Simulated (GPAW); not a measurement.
Crystal: SiB6.

```xyz
7
Lattice="4.1300 0.0000 0.0000 0.0000 4.1300 0.0000 0.0000 0.0000 4.1300" Properties=species:S:1:pos:R:3 pbc="T T T"
Si    0.0000    0.0000    0.0000
B     2.0650    2.0650    3.2627
B     2.0650    2.0650    0.8673
B     2.0650    3.2627    2.0650
B     3.2627    2.0650    2.0650
B     2.0650    0.8673    2.0650
B     0.8673    2.0650    2.0650
```

Base run:

- Program: GPAW 26.7.0
- Functional: PBEsol
- Potentials or basis: PAW data sets generated in the run's folder for this functional
- Cutoff: 800 eV
- Basis: pw
- k mesh: 7 × 7 × 7
- Occupations: gaussian, width 0.05 eV
- Spin: no spin polarisation

Its results: band gap on the k mesh 0.48 eV, indirect (least direct gap 1.43 eV); pressure 1.5 GPa; largest force 2.636 eV/Å.

The run is repeated on the same cell with these changes: dispersion from none to D3(BJ). What comes out?

Band gap on the k mesh 0.48 eV, indirect (least direct gap 1.43 eV); pressure -1.1 GPa; largest force 2.631 eV/Å.

Dispersion adds attraction, which lowers the pressure at fixed volume and, as a term added to the energy, leaves the levels alone.

Caveats: forces of over 1 eV/Å show positions far from the minimum, so gaps and moduli don't describe the material at rest; an odd mesh through Γ misses points on the zone boundary, where band edges often lie (some runs).

Not every run made on this cell is shown here.

Wall-clock times with 7 atoms in the input: PBEsol single point, 32 s; PBEsol+D3(BJ) band structure, 2.3 min. They ran on one thread of Arm Neoverse V2. The times give a sense of scale, and aren't a controlled comparison. The hosts were shared with other jobs, which can slow a run.
